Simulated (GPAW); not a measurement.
**SrO in GPAW: the effect of dispersion**

SrO:

```
Sr O
1.0
     0.00000    2.56630    2.56630
     2.56630    0.00000    2.56630
     2.56630    2.56630    0.00000
Sr O
1 1
Direct
  0.50000 0.50000 0.50000
  0.00000 0.00000 0.00000
```

Alike in all runs:

| Quantity | Value |
| --- | --- |
| Program | GPAW 26.7.0 |
| Task | relaxation of cell and atoms |
| Functional | PBEsol |
| Potentials or basis | PAW data sets generated in the run's folder for this functional |
| Cutoff | 800 eV |
| Basis | pw |
| k mesh | 9 × 9 × 9 |
| Occupations | fermi-dirac, width 0.05 eV |
| Spin | no spin polarisation |

Each run relaxes the cell or the atoms first.

| dispersion | relaxed volume (Å³/atom) | gap on the mesh (eV) |
| --- | --- | --- |
| none | ? | ? |
| D3 | 16.59 | 3.30 |
| D3(BJ) | 16.44 | 3.29 |
| D3(BJ)-ATM | 16.49 | 3.29 |
| D4 | 16.72 | 3.30 |

Problem. What does the run with dispersion none give?

Solution. Relaxed volume 16.90 Å³/atom; gap on the mesh 3.31 eV.

Caveats: the real-space grid changes only in steps as the cell moves; an odd mesh through Γ misses points on the zone boundary, where band edges often lie; the relaxation stopped at its first step, so nothing moved (some runs).

A gap of «none» marks a metal or a gap under the smearing width.

Runs at the PBE level aren't shown here.

Time and hardware: 5 timed runs behind this (inputs of 2 atoms) took 17 to 85 s of wall time each (median 44 s), on one thread of Arm Neoverse V2. For example: PBEsol cell relaxation, 17 s; PBEsol+D3 cell relaxation, 41 s; PBEsol+D3(BJ) cell relaxation, 45 s; PBEsol+D4 cell relaxation, 85 s. Each time covers all that its run computed. The hosts were shared, so the times are rough.
